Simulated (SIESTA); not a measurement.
Runs of SIESTA 5.4.2 on TiRh. The structure is cubic, space group Pm-3m (No. 221). The conventional cell has a = 3.115 Å, b = 3.115 Å, c = 3.115 Å, α = 90.00°, β = 90.00°, γ = 90.00°. Around Rh (site symmetry m-3m) lie 8 Ti at 2.70 Å. Around Ti (site symmetry m-3m) lie 8 Rh at 2.70 Å. The cell comes from a database or a generator and needn't be the stable form of this composition.

| task | level | potentials or basis | cell | k mesh | optimiser | force tolerance | stress tolerance (GPa) | grid cutoff | mesh quality | gap on the mesh (eV) | pressure (GPa) | relaxed volume (Å³/atom) |
| --- | --- | --- | --- | --- | --- | --- | --- | --- | --- | --- | --- | --- |
| band structure | PBEsol | PseudoDojo 0.4 standard (PBEsol files), DZP (energy shift 0.003 Ry; two zetas on semicore shells) | as given | 9 × 9 × 9 | - | - | - | 800 Ry | not flagged | none | (b) | - |
| relaxation of cell and atoms | PBEsol | PseudoDojo 0.4 standard (PBEsol files), DZP (energy shift 0.003 Ry; two zetas on semicore shells) | relaxed | 7 × 7 × 7 | Broyden | 0.01 eV/Å | 0.05 | 1200 Ry | not flagged | none | 0.0 | 14.53 |
| relaxation of cell and atoms | PBEsol | PseudoDojo 0.4 standard (PBEsol files), DZP (energy shift 0.003 Ry; two zetas on semicore shells) | relaxed | 5 × 5 × 5 | - | 0.01 eV/Å | - | 800 Ry | coarse | none | 0.0 | 14.49 |
| band structure | LDA | PseudoDojo 0.4 standard (LDA files), DZP (energy shift 0.003 Ry; two zetas on semicore shells) | as given | 9 × 9 × 9 | - | - | - | 800 Ry | not flagged | none | (a) | - |
| relaxation of cell and atoms | BLYP | PseudoDojo 0.4 standard (PBE files), DZP (energy shift 0.003 Ry; two zetas on semicore shells) | relaxed | 5 × 5 × 5 | - | 0.01 eV/Å | - | 800 Ry | coarse | none | 0.0 | 15.67 |

Alike in all rows: no spin polarisation; smearing fermi-dirac 0.05 eV; energy shift 0.003 Ry.

Question: Estimate the missing entries.

Answer: (a) -12.3; (b) -7.3.

Caveats: some runs use coarse meshes; the basis of atomic orbitals isn't converged, which shifts pressures, moduli and gaps; the potentials were made for another functional, which shifts forces and pressure (some runs).

A k mesh can miss the band edges, and the runs leave out spin-orbit coupling on Rh.

A gap of «none» marks a metal or a gap under the smearing width.

Not every run made on this cell is shown here.

Wall times with 2 atoms in the input: PBEsol band structure, 76 s; LDA band structure, 77 s; BLYP cell relaxation, 3.7 min; PBEsol cell relaxation (2 runs), 4 to 14 min each. They ran on one thread of various Arm Neoverse and Intel Xeon processors. Launch command of the longest: `siesta < TiRh.fdf > TiRh.out 2>&1`. The times give a sense of scale, and aren't a controlled comparison. The hosts were shared with other jobs.
